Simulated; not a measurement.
A plane-wave DFT run (scalar-relativistic PAW potentials unless the input names others): input and command.

```yaml
crystal:
  lattice:
    - [-5.5546873704, -3.2070002486, -6.8276761257]
    - [0.0, 6.4140004972, -6.8276761257]
    - [5.5546873704, -3.2070002486, -6.8276761257]
  atoms:
    - { symbol: Sn, position: [0.6488158603, 0.3151606597, -0.0079109235] }
    - { symbol: Sn, position: [0.3477583943, -3.7811e-06, 0.6528743251] }
    - { symbol: Sn, position: [0.6762760093, 0.6765931385, 0.665359074] }
    - { symbol: Sn, position: [0.3353039805, 0.3233948126, 0.3243678567] }
    - { symbol: Sn, position: [0.0197581274, 2.09313e-05, -0.0190696281] }
    - { symbol: Sn, position: [0.3395900119, 0.665589041, -0.0003915095] }
    - { symbol: Sn, position: [1.0010281905, 0.334416223, 0.6610502613] }
    - { symbol: Sn, position: [1.008576318, 0.6848506788, 0.3518493925] }
    - { symbol: S, position: [0.4412913262, 0.1746812064, 0.1200663371], spin: 0.167 }
    - { symbol: S, position: [0.4850246981, 0.4948795803, 0.802175168] }
    - { symbol: S, position: [0.1467929204, 0.1464603906, 0.4827274461] }
    - { symbol: S, position: [0.4958225829, 0.815697486, 0.4853809069], spin: 0.167 }
    - { symbol: S, position: [0.1336957161, 0.5108836128, 0.1553445609] }
    - { symbol: S, position: [0.8250588429, 0.1384914106, 0.8088113463] }
    - { symbol: S, position: [0.1583108615, 0.8136163373, 0.8119073243] }
    - { symbol: S, position: [0.8231264634, 0.4940662787, 0.4782649721] }
    - { symbol: S, position: [0.7930313157, 0.8951437676, 0.1847008358], spin: 0.167 }
    - { symbol: S, position: [0.1918750972, 0.8614970682, 0.1756152681] }
    - { symbol: S, position: [0.1887785024, 0.1864210493, 0.8422885615] }
    - { symbol: S, position: [0.8805514785, 0.8253333312, 0.559361438], spin: 0.167 }
    - { symbol: S, position: [0.1984837237, 0.5050914962, 0.5156333533] }
    - { symbol: S, position: [0.8159660312, 0.1048583276, 0.2076680397], spin: 0.167 }
    - { symbol: S, position: [0.5178982718, 0.8535499073, 0.8538537946] }
    - { symbol: S, position: [0.8453251303, 0.4891284022, 0.8669441577] }
    - { symbol: S, position: [0.515343556, 0.1842025029, 0.5047414254], spin: 0.167 }
    - { symbol: S, position: [0.5223822404, 0.5059483081, 0.1775208665] }
  host:
    lattice:
      - [3.7031249136, 0.0, 0.0]
      - [-1.8515624568, 3.2070002486, 0.0]
      - [0.0, 0.0, 6.8276761257]
    atoms:
      - { symbol: Sn, position: [0.0, 0.0, 0.0] }
      - { symbol: S, position: [0.3333333333, 0.6666666667, 0.2164499894] }
      - { symbol: S, position: [0.6666666667, 0.3333333333, 0.7835500106] }
total_charge: -1
basis:
  ecutwfc: 420
  xc_grid: 2
kpoints:
  mp_grid: { grid: [2, 2, 2], shift: [0.5, 0.5, 0.5] }
hamiltonian:
  xc: pbe
scf:
  occupations: { method: gaussian, width: 0.01 }
  max_iter: 75
output:
  forces: true
  eigenvalues: true
magnetization:
  spin_polarized: [1, 2]
```

```bash
dft run input.yaml --threads 4 --pin off --max-ram 10240MiB --backend cpu --events-out ev --progress --plain --runs-dir out
```

Task: What is wrong with this input?

Result: The program refuses it, because of a value of the wrong type (magnetization.spin_polarized: true → [1, 2]). With the sound run's settings it is accepted.

Abridged log:
```
Error: YAML parse error: error: line 57 column 19: expected string scalar
  --> <input>:57:19
   |
55 |   eigenvalues: true
56 | magnetization:
57 |   spin_polarized: [1, 2]
   |                   ^ expected string scalar
```